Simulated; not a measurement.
A plane-wave DFT run (scalar-relativistic PAW potentials unless the input names others): input and command.

```yaml
crystal:
  lattice:
    - [2.9304888226, 0.0, 0.0]
    - [-1.4652444113, 2.5378777659, 0.0]
    - [0.0, 0.0, 4.85370288]
  atoms:
    - { symbol: Be, position: [0.0, 0.0, 0.0] }
    - { symbol: Be, position: [0.6666666667, 0.3333333333, 0.649633] }
    - { symbol: Be, position: [0.3333333333, 0.6666666667, 0.350367] }
    - { symbol: "N", position: [0.3333333333, 0.6666666667, 0.747058] }
    - { symbol: "N", position: [0.6666666667, 0.3333333333, 0.252942] }
basis:
  ecutwfc: "44.1 Ry"
kpoints:
  mp_grid: { grid: [9, 9, 6] }
hamiltonian:
  xc: pbe
  dispersion: d3bj
scf:
  occupations: { method: gaussian, width: 0.05 }
  mixing: { preconditioner: resta }
output:
  forces: true
  eigenvalues: true
  stress: true
```

```bash
dft run input.yaml --threads 1 --pin off --max-ram 1228MiB --backend cpu --events-out ev --progress --plain --runs-dir out
```

Abridged log:
```
Basis set: ecut = 600.01106672 eV, 1189 PW (Γ), exchange–correlation on 48×48×80 points (8 copies of the dense FFT grid, shifted against one another)
Bands: 13, of which v1, the nominal top of the filled ones, is band 8 counted from 1 (7 counted from 0)
Symmetry: 12 space group operations
k-points: 62 of 486
SCF iter   1: F=—  HF=-1051.590761 eV  |F-HF|=—  |Δ(HF+E_count)|=         —  Δρ=2.41e-3  dr2=2.95e-3  ethr=1.77e-3  ⟨swp⟩=5.7  Hψ=4947  notcnv=0
SCF iter   2: F=—  HF=-1051.590223 eV  |F-HF|=—  |Δ(HF+E_count)|=   5.37e-4  Δρ=1.18e-3  dr2=5.70e-4  ethr=1.84e-5  ⟨swp⟩=1.9  Hψ=1549  notcnv=0
SCF iter   3: F=—  HF=-1051.590071 eV  |F-HF|=—  |Δ(HF+E_count)|=   1.53e-4  Δρ=4.28e-4  dr2=4.93e-5  ethr=3.56e-6  ⟨swp⟩=2.3  Hψ=1094  notcnv=0
automatic band count: iteration 3 solves 12 bands in place of 13: the levels show a gap, and the empty bands left out lie too high to hold charge; the band table lists the bands solved (type scf.n_extra_bands for more)
SCF iter   4: F=—  HF=-1051.590081 eV  |F-HF|=—  |Δ(HF+E_count)|=   1.07e-5  Δρ=1.21e-4  dr2=4.48e-6  ethr=3.08e-7  ⟨swp⟩=2.3  Hψ=1133  notcnv=0
SCF iter   5: F=—  HF=-1051.590081 eV  |F-HF|=—  |Δ(HF+E_count)|=   2.43e-7  Δρ=3.43e-5  dr2=3.23e-7  ethr=2.80e-8  ⟨swp⟩=2.4  Hψ=1268  notcnv=0
SCF iter   6: F=-1051.590081 eV  HF=-1051.590081 eV  |F-HF|=8.81e-10  |Δ(HF+E_count)|=   3.84e-8  Δρ=4.55e-6  dr2=5.83e-9  ethr=6.25e-10  ⟨swp⟩=4.1  Hψ=2509  notcnv=0
SCF 1 converged in 6 iterations: F = -1051.590081 eV  dr2 = 5.83e-9
SCF converged after 6 iterations
Free energy (F): -1051.590081 eV
Harris-Foulkes:  -1051.590081 eV  (|F-HF|=8.81e-10)
Internal energy: -1051.590081 eV  (E = F + TS)
E sigma→0 (E₀):  -1051.590081 eV
Fermi energy:    9.808418 eV
  E_disp       = -1.338837  (pairwise vdW)
--- Forces (eV/Å), atoms counted from 1 ---
  atom   1  Be     0.00000000     0.00000000     0.00000000
  atom   2  Be     0.00000000     0.00000000     0.15345921
  atom   3  Be     0.00000000     0.00000000    -0.15345921
  atom   4  N      0.00000000     0.00000000    -0.36738886
  atom   5  N      0.00000000     0.00000000     0.36738886
--- Stress (GPa, compression-positive) ---
      -29.031314       0.000000       0.000000
        0.000000     -29.031314       0.000000
        0.000000       0.000000     -24.035292
  P = ⅓ Tr σ = -27.3660 GPa (-273.660 kbar)
```

Apart from outputs and empty bands, the input differs from a reference run on usual settings in basis.ecutwfc: 420 → "44.1 Ry"; scf.mixing.preconditioner: not typed → "resta". The reference, at the same geometry (not necessarily relaxed), gave pressure -27.39 GPa, largest force 0.367 eV/Å, gap on the mesh 3.96 eV. This run converged in 6 SCF iterations (reference: 6) with an energy at zero smearing 1.94 meV/atom below the reference's, pressure -27.37 GPa, largest force 0.367 eV/Å, gap on the mesh 3.96 eV.

Run times: 3 timed runs behind this (inputs of 5 atoms) took 1.1 to 2 s of wall time each, on one thread (processor not recorded). The program was a development build.
